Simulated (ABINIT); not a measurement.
The system is TePd.

```
Te Pd
1.0
     4.15210    0.00000    0.00000
    -2.07605    3.59582    0.00000
     0.00000    0.00000    5.67190
Te Pd
2 2
Cartesian
  2.0761 1.1986 4.2539
  0.0000 2.3972 1.4180
  0.0000 0.0000 2.8359
  0.0000 0.0000 0.0000
```

Base run:

* Program: ABINIT 10.8.3 (patched build)
* Functional: PBEsol
* Potentials or basis: PseudoDojo NC SR PBEsol v0.4.1 standard
* Cutoff: 1007 eV
* k mesh: 5 × 5 × 4
* Occupations: fermi-dirac, width 0.05 eV
* Spin: no spin polarisation

Its results: band gap on the k mesh none (metal or under the smearing width); pressure -1.0 GPa.

The run is repeated on the same cell with these changes: functional from PBEsol to PBE; potentials or basis from PseudoDojo NC SR PBEsol v0.4.1 standard to PseudoDojo NC SR PBE v0.4 stringent; cutoff from 1007 eV to 1279 eV; valence electrons from 68 to 84. What comes out?

Band gap on the k mesh none (metal or under the smearing width); pressure 3.7 GPa.

Wall time of the runs with 4 atoms in the input: PBEsol single point, 2.1 min on one thread of Arm Neoverse V2; PBE single point, 6.3 min on one thread of Arm Neoverse V1. The times give a sense of scale, and aren't a controlled comparison. The hosts were shared with other jobs.
